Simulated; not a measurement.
## AlGaAs2: moving Al off its site

AlGaAs2, R3m, a = 4.011 Å, c = 19.638 Å (as given, not relaxed at this level: -0.1 GPa, forces to 0.04 eV/Å). The structure is a Materials Project entry; whether it is the stable form wasn't checked. The program: PBEsol, PAW, 420 eV, Γ-centred 12×12×12 mesh on 4 atoms, Gaussian smearing 0.05 eV; no spin polarisation.

```xyz
4
Lattice="2.0057 1.1580 6.5459 -2.0057 1.1580 6.5459 0.0000 -2.3159 6.5459" Properties=species:S:1:pos:R:3 pbc="T T T"
Al    0.0000    0.0000   19.6329
Ga    0.0000    0.0000    9.8213
As    0.0000    0.0000    2.4516
As    0.0000    0.0000   12.2788
```

Atom 1 (Al) moves by x along the unit vector (0.000, -0.578, -0.816), with its periodic images; all else is held. y is the free energy of the cell over the start, F the force along the path summed over the moved atoms.

| x (Å) | y (meV) | F (eV/Å) |
| --- | --- | --- |
| -0.500 | 1420.5 | 6.01 |
| -0.375 | ? | ? |
| -0.250 | 337.0 | 2.75 |
| 0.000 | 0.0 | 0.01 |
| 0.125 | 79.6 | -1.28 |
| 0.250 | 322.3 | -2.61 |
| 0.375 | 735.8 | -4.03 |
| 0.500 | 1334.8 | -5.58 |

Problem. Fit y = c2 x² + c3 x³ + c4 x⁴ to the energies of the other rows, give the force constant, and predict energy and force of the missing row.

Solution. Least squares on the rows shown. y = 5182.7 x² − 345.97 x³ + 1310.4 x⁴. The force constant is 2 c2 = 10.4 eV/Å² (for all images moving together, not for a lone atom). The force −dy/dx at the missing row is 4.31 eV/Å (computed 4.31). At x = -0.375 the fit asked for gives 773.0 meV. The run gave 776.9 meV, so the fit is 3.9 meV too low, a small miss on the scale of the series.

Run times: 8 of the runs behind this (PBEsol single point; inputs of 4 atoms) took 29 to 43 s of wall time each (median 30 s), on one thread of AMD EPYC 9R45 (Zen 5) or Intel Xeon Platinum 8488C (Sapphire Rapids). Launch command: `dft run input.yaml --threads 1 --pin off --max-ram 2560MiB --backend cpu --events-out ev --progress --plain --runs-dir out`. The hosts were shared with other jobs. The program was a development build.
